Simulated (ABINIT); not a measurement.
Runs of ABINIT 10.8.3 (patched build) on AlP. Symmetry: F-43m, No. 216, cubic system. Conventional cell: a = 5.451 Å, b = 5.451 Å, c = 5.451 Å, α = 90.00°, β = 90.00°, γ = 90.00°. Around P (site symmetry -43m) lie 4 Al at 2.36 Å. Around Al (site symmetry -43m) lie 4 P at 2.36 Å. 

| task | level | potentials or basis | k mesh | cutoff (eV) | smearing | fine-grid cutoff | share of exact exchange | most SCF steps | thinning of the exchange mesh (fockdownsampling) | gap on the mesh (eV) | pressure (GPa) | V0 of scaled cells (Å³/atom) | B0 (GPa) |
| --- | --- | --- | --- | --- | --- | --- | --- | --- | --- | --- | --- | --- | --- |
| equation of state | PBEsol | JTH PAW PBE v2.0 | 8 × 8 × 8 | 544 | fermi-dirac 0.05 eV | 1088.46 eV | - | - | - | - | - | 20.52 | (b) |
| band structure | PBEsol | JTH PAW PBE v2.0 | 8 × 8 × 8 | 544 | fermi-dirac 0.05 eV | 1088.46 eV | - | - | - | 1.42 | 1.2 | - | - |
| band structure | r2SCAN | JTH PAW PBE v2.0 | 8 × 8 × 8 | 653 | fermi-dirac 0.05 eV | 1251.72 eV | - | - | - | 1.92 | 1.1 | - | - |
| single point | PBE | SPMS NC PBE v1.0 | 6 × 6 × 6 | 381 | fixed | - | - | - | - | 1.57 | 2.5 | - | - |
| single point | HSE06 | SPMS NC PBE v1.0 | 6 × 6 × 6 | 381 | fermi-dirac 0.05 eV | - | 0.05 | 60 | 2 × 2 × 2 | 1.76 | - | - | - |
| single point | HSE06 | SPMS NC PBE v1.0 | 6 × 6 × 6 | 381 | fermi-dirac 0.05 eV | - | 0.15 | 60 | 2 × 2 × 2 | 2.08 | - | - | - |
| single point | HSE06 | SPMS NC PBE v1.0 | 6 × 6 × 6 | 381 | fixed | - | - | 60 | - | 2.30 | 1.3 | - | - |
| single point | HSE06 | SPMS NC PBE v1.0 | 6 × 6 × 6 | 381 | fermi-dirac 0.05 eV | - | 0.25 | 60 | 2 × 2 × 2 | 2.40 | - | - | - |
| single point | HSE06 | SPMS NC PBE v1.0 | 6 × 6 × 6 | 381 | fermi-dirac 0.05 eV | - | 0.35 | 60 | 2 × 2 × 2 | 2.73 | - | - | - |
| band structure | LDA | JTH PAW LDA v2.0 | 8 × 8 × 8 | 544 | fermi-dirac 0.05 eV | 1088.46 eV | - | - | - | 1.44 | (a) | - | - |
| band structure | TB-mBJ | JTH PAW LDA v2.0 | 8 × 8 × 8 | 653 | fermi-dirac 0.05 eV | 1251.72 eV | - | - | - | 2.38 | - | - | - |
| equation of state | LDA | JTH PAW LDA v2.0 | 8 × 8 × 8 | 544 | fermi-dirac 0.05 eV | 1088.46 eV | - | - | - | - | - | 20.04 | (c) |

Alike in all rows: no spin polarisation; cell as given.

Q: Fill in the values left out.

A: (a) -0.9; (b) 87; (c) 90.

Caveats: Libxc's HSE differs a little from that of other programs (some runs); the potentials were made for another functional, which shifts forces and pressure (some runs); the PAW data sets were made with another functional, which shifts forces and pressure a little (some runs); exact exchange is summed on a coarse mesh, which widens gaps by tenths of an eV (some runs); pressures at fixed basis lie under the slope of the energies (some runs); the constant c of TB-mBJ comes from the pseudo density here, which moves gaps by up to 0.3 eV between sets of potentials (some runs).

A k mesh can miss the band edges.

Cost: 11 of the runs behind this (ABINIT; inputs of 2 atoms) took 1.9 s to 4.5 min of wall time each (median 51 s), on 1 to 8 threads or MPI ranks of various AMD EPYC and Arm Neoverse processors. For example: PBE single point, 1.9 s on 8 MPI ranks; LDA band structure, 26 s on one thread; LDA equation of state, 40 s on one thread; HSE06 single point (4 runs), 33 s to 2.2 min each on 4 MPI ranks; r2SCAN band structure, 2.8 min on one thread; TB-mBJ band structure, 4.5 min on one thread. Launch command of the longest: `abinit run.abi > log 2>&1`. Each time covers all that its run computed. The hosts were shared with other jobs, which can slow a run.
